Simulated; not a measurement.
Runs of the program on CuNi3. The structure is tetragonal, space group I4/mmm (No. 139). Conventional cell: a = 3.512 Å, b = 3.512 Å, c = 6.938 Å, α = 90.00°, β = 90.00°, γ = 90.00°. Cu (site symmetry 4/mmm) has 12 Ni at 2.47 to 2.48 Å as nearest neighbours. Around Ni (site symmetry 4/mmm) lie 8 Ni at 2.47 Å and 4 Cu at 2.48 Å. Ni (site symmetry -4m2) has 4 Cu at 2.47 Å and 8 Ni at 2.47 to 2.48 Å as nearest neighbours. The cell comes from a database or a generator and needn't be the stable form of this composition.

| task | level | cutoff (eV) | basis error allowed | pressure (GPa) | moment (μB) |
| --- | --- | --- | --- | --- | --- |
| band structure | LDA | 295 | 0.002 eV/atom | (a) | 1.45 |
| single point | PBEsol | 318 | 0.001 eV/atom | -2.3 | 1.54 |
| band structure | PBEsol | 294 | 0.002 eV/atom | -2.3 | 1.54 |
| band structure | r2SCAN | 294 | 0.002 eV/atom | 0.1 | 1.92 |

Alike in all rows: potentials or basis all-electron LAPW, scalar-relativistic; spin collinear, ferromagnetic start; cell as given; k mesh 11 × 11 × 11; smearing fermi-dirac 0.05 eV.

Q: Fill in the values left out.

A: (a) -9.9.

Not every run made on this cell is shown here.

Wall times with 4 atoms in the input: PBEsol band structure, 83 s; LDA band structure, 86 s; PBEsol single point, 1.7 min; r2SCAN band structure, 2 min. They ran on 4 threads of Arm Neoverse V1 or Arm Neoverse V2. Each time covers all that its run computed. The hosts were shared, so the times are rough. The program was a development build.
